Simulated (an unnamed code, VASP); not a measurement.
## One calculation of SiS2, two programs

The input INCAR:

```
PREC = Accurate ; ENCUT = 520
EDIFF = 1E-7 ; ISMEAR = -1
SIGMA = 0.05 ; LREAL = F
LASPH = T ; NELM = 60
ALGO = Normal ; ISIF = 2
LWAVE = F ; LCHARG = F
GGA = PE ; NBANDS = 25
```

The input KPOINTS:

```
Automatic mesh
0
Gamma
  7 7 7
```

File POSCAR:

```
SiS2
1.0
   -2.7980232766      2.7980232766      4.3657024372
    2.7980232766     -2.7980232766      4.3657024372
    2.7980232766      2.7980232766     -4.3657024372
S Si
4 2
Direct
    0.6579888700      0.6250000000      0.5329888700
    0.3750000000      0.9079888700      0.0329888700
    0.8750000000      0.3420111300      0.9670111300
    0.0920111300      0.1250000000      0.4670111300
    0.0000000000      0.0000000000      0.0000000000
    0.7500000000      0.2500000000      0.5000000000
```

Contents of input.yaml:

```yaml
crystal:
  lattice:
    - [-2.7980232766, 2.7980232766, 4.3657024372]
    - [2.7980232766, -2.7980232766, 4.3657024372]
    - [2.7980232766, 2.7980232766, -4.3657024372]
  atoms:
    - { symbol: S, position: [0.65798887, 0.625, 0.53298887] }
    - { symbol: S, position: [0.375, 0.90798887, 0.03298887] }
    - { symbol: S, position: [0.875, 0.34201113, 0.96701113] }
    - { symbol: S, position: [0.09201113, 0.125, 0.46701113] }
    - { symbol: Si, position: [0.0, 0.0, 0.0] }
    - { symbol: Si, position: [0.75, 0.25, 0.5] }
hamiltonian:
  xc: pbe
  pseudopotentials: { kind: paw }
kpoints:
  mp_grid: { grid: [7, 7, 7] }
scf:
  occupations: { method: fermi_dirac, width: 0.05 }
output:
  forces: true
  stress: true
  eigenvalues: true
  write_density: true
  write_potential: true
  elf: true
  volumetric_format: npy
```

Change from the starting cell: volume scaled by 1.02.

Alike in both runs: task single point; functional PBE; k mesh 7 × 7 × 7; occupations fermi-dirac, width 0.05 eV; no spin polarisation.

|  | VASP | unnamed code |
| --- | --- | --- |
| version | VASP 6.6.1 | unnamed code |
| potentials or method | VASP PAW PBE potentials, release 64 (S, Si) | unnamed-code PAW |
| plane-wave cutoff (eV) | 520 | 420 |
| valence electrons in the cell | 32 | 32 |

|  | VASP | unnamed code | unnamed code less VASP |
| --- | --- | --- | --- |
| gap on the k mesh at the Fermi level (eV) | 3.28 | 3.26 | -0.021 |
| least direct gap on the mesh (eV) | 3.39 | 3.37 | -0.019 |
| pressure (GPa) | 0.3 | 0.6 | +0.24 |
| largest component of the traceless stress (GPa) | 0.04 | 0.09 | +0.056 |
| rms of the force components (eV/Å) | 0.001 | 0.016 | +0.0151 |

Atom by atom the forces differ by 0.015 eV/Å (rms over components).

Caveats: an odd mesh through Γ misses points on the zone boundary, where band edges often lie (VASP); odd divisions of the mesh miss points on the zone boundary, where band edges often lie, so the gap on the mesh can be too wide (unnamed code).

How long it took:

|  | VASP | unnamed code |
| --- | --- | --- |
| wall time | not given | 7.5 s |
| run on | 1 core | 2 threads |
| processor | AMD EPYC 9R45 (Zen 5) | Arm Neoverse V1 |
| launch command | `mpirun -np 1 vasp_std > vasp.out` | `dft run input.yaml --threads 2 --pin off --max-ram 5120MiB --backend cpu --events-out ev --progress --plain --runs-dir out` |

Each run was timed once on a host shared with other jobs, which can slow it. A run may also have computed things that aren't shown. The unnamed code was a development build. These times show the scale of the cost.
